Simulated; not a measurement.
Sn:

```
Sn
1.0
     0.00000    3.23334    3.23334
     3.23334    0.00000    3.23334
     3.23334    3.23334    0.00000
Sn
2
Direct
  0.75000 0.75000 0.75000
  0.50000 0.50000 0.50000
```

This isn't the form of Sn at room conditions, which is tetragonal (white tin).

| Item | Value |
| --- | --- |
| Program | unnamed code |
| Task | relaxation of cell and atoms |
| Functional | BLYP |
| Potentials or basis | built-in PAW |
| Cutoff | 420 eV (not typed: the program's choice for these potentials) |
| k mesh | 7 × 7 × 7 |
| Occupations | fermi-dirac, width 0.05 eV |
| Spin | no spin polarisation |

At the start: volume 33.80 Å³/atom.

How do energy, volume and symmetry change on relaxing?

It ends after 5 steps and the volume is 39.62 Å³/atom (+17.2 %); space group Fd-3m (No. 227, to 0.05 Å).

Step by step:
| step | energy change (eV) | largest force (eV/Å) | volume (Å³) |
| --- | --- | --- | --- |
| 1 | 0.0000 | 0.0000 | 67.61 |
| 2 | -0.1975 | 0.0000 | 77.98 |
| 3 | -0.1991 | 0.0000 | 78.92 |
| 4 | -0.1991 | 0.0000 | 79.25 |
| 5 | -0.2004 | 0.0000 | 79.25 |

Final structure:
```xyz
2
Lattice="0.0000 3.4092 3.4092 3.4092 0.0000 3.4092 3.4092 3.4092 0.0000" Properties=species:S:1:pos:R:3 pbc="T T T"
Sn    5.1137    5.1137    5.1137
Sn    3.4092    3.4092    3.4092
```

Caveat: the volume moved by over 15 %; the plane-wave basis is chosen anew once the cell has moved, so the energies of steps on either side of that aren't comparable; the volume moved by +17 % from the deposited cell, more than functionals usually miss; the PAW data sets come from PBE, with cores solved anew for the run's functional, which leaves a small shift of forces and pressure.

Time and hardware: the BLYP cell relaxation behind this (2 atoms in its input) took 11 s of wall time on 2 threads of Intel Xeon at 2.5 GHz (Skylake/Cascade Lake), with a peak memory of 0.37 GiB. Command: `dft run input.yaml --threads 2 --pin off --max-ram 5632MiB --backend cpu --events-out ev --progress --plain --runs-dir out`. The host was shared with other jobs. The program was a development build.
